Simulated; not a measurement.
Barrier of one jump, Cu in AlGaN₂

These are results of DFT PBE, scalar-relativistic, plane waves, PAW, not measurements. Run with 420 eV cutoff, 3×3×3 k-mesh, Gaussian smearing of 0.02 eV, no spin polarisation.

Host crystal, relaxed:

```xyz
4
Lattice="3.1683 0.0000 0.0000 0.0000 3.1683 0.0000 0.0000 0.0000 4.4631" Properties=species:S:1:pos:R:3 pbc="T T T"
Al    1.5841    1.5841    2.2316
Ga    0.0000    0.0000    0.0000
N     1.5841    0.0000    3.2950
N     0.0000    1.5841    1.1681
```

In a supercell of 16 host sites, interstitial Cu hops to an equivalent place, moving 3.17 Å between the relaxed ends. Climbing-image nudged elastic band at fixed cell with images 0 (start) to 6 (end), the path measured over all atoms, converged to 0.05 eV/Å; the order of the saddle wasn't checked, and the small cell leaves errors of about a tenth of an eV.

Supercell rows in host cell vectors: 1 1 1; 1 -1 -1; -1 1 -1. Cu was set at (0.500, 0.500, 0.000) of the host cell.

At the relaxed start Cu has 4 N at 2.02 Å, 2 Al at 2.33 Å, 4 Ga at 2.33 Å.

A cell with an odd number of electrons and no spin polarisation is a metal by construction and may be lower with spin.

Question: What barrier does the band give, and what surrounds the atom at the top?

Answer: 1.97 eV at image 3, where Cu has 1 N at 1.87 Å, 2 Ga at 2.07 Å, 2 Al at 2.29 Å, 2 N at 2.32 Å, 2 N at 2.33 Å.

Cost: 1 run of about 15 core-minutes, on Arm Neoverse V2 (shared hosts).